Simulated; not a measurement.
# Charge transition levels of the Tl on the Li site in LiBr, term by term

Level of theory: DFT PBE, scalar-relativistic, plane waves, PAW. Run with 420 eV cutoff, 2×2×2 k-mesh, shifted by half a step, Gaussian smearing of 0.01 eV, collinear spin in charge +1 alone.

Host crystal, relaxed:

```
Li Br
1.0
     0.00000    2.75445    2.75445
     2.75445    0.00000    2.75445
     2.75445    2.75445    0.00000
Li Br
1 1
Direct
  0.00000 0.00000 0.00000
  0.50000 0.50000 0.50000
```

The Tl on the Li site was set at (0.000, 0.000, 0.000) of the host cell, in a supercell of 32 sites (669 Å³), relaxed at fixed cell in each charge q. The host's Kohn–Sham gap is 4.91 eV and its static dielectric constant 17.6 (mean). For each charge: the supercell's free energy over the neutral one with q electrons exchanged at the valence band top, F(q) − F(0) + qE_v; the image-charge term; and the term that aligns the potential far from the defect with the host's.

Spin-orbit coupling is left out, which matters for the bands and energies of heavy elements.

```
 q F(q) − F(0) + qE_v (eV) image charge (eV) alignment (eV)
+2                   -3.239              0.542           0.931
+1                   -1.567              0.135           0.513
 0                    0.000              0.000           0.000
```

Q: Add the terms and find the levels between neighbouring charges, ε(q/q′) = [A(q′) − A(q)]/(q − q′), with and without the two corrections.

A: A(q): -1.767 eV for +2, -0.919 eV for +1, 0.000 eV for 0.
```tsv
level	corrected (eV over E_v)	uncorrected (eV)
(+2/+1)	0.85	1.67
(+1/0)	0.92	1.57
```

As a check, a point charge in a simple cubic cell of this volume has q²αe²/(2εL) = 0.133 q² eV (e² = 14.40 eV Å, α = 2.837, L = 8.74 Å); the shape of the real cell can change it somewhat. The term grows as q², so it pushes donor levels down and acceptor levels up. The program doubts the alignment for q = +2, +1, so levels beside it are uncertain by about that term.

Q: Which of these charges is lowest with the Fermi level at the valence band top, at mid-gap and at the conduction band bottom?

A: The line A(q) + qE_F that lies lowest gives the charge: +2 at E_F = 0.00 eV, 0 at E_F = 2.46 eV, 0 at E_F = 4.91 eV. In charge +1 the cell has partly filled levels, from a carrier spread over the host's bands, a defect level that the small cell broadens into a band, or a degenerate defect level that the symmetric start can't split, so the levels beside it are doubtful. Charges beyond those computed could lie lower near the band edges.

Q: The neutral defect forms at 2.52 eV with atoms taken from and returned to the elements. What are the formation energies at those three Fermi levels, and what share of sites would hold the defect at 1200 K with E_F at mid-gap, if the host still stood at that temperature?

A: E_f = E_f(0) + A(q) + qE_F = 0.75, 2.52, 2.52 eV. In the dilute limit the share is exp(−E_f/k_BT) = exp(−2.521/0.1034) = 2.6×10⁻¹¹, leaving out degeneracy and vibrational entropy. Both elements stand at their elemental potentials, a limit that the host or competing compounds often put out of reach. The small cell and the narrow Kohn–Sham gap leave errors of tenths of an eV or more, which change the share by orders of magnitude.

Time and hardware: 7 of the runs behind this took 3.3 to 49 s of wall time each (median 11 s), on 1 to 4 threads of Arm Neoverse V2 (where recorded). Of these: PBE single point, 4.2 s on 4 threads; PBE relaxation (3 runs), 18 to 49 s each on 4 threads. Launch command of the longest: `dft run input.yaml --threads 4 --pin off --max-ram 6144MiB --backend cpu --events-out ev --progress --plain --runs-dir out`. This isn't a like-for-like benchmark. Some machines were shared, so the times are rough. The program was a development build.
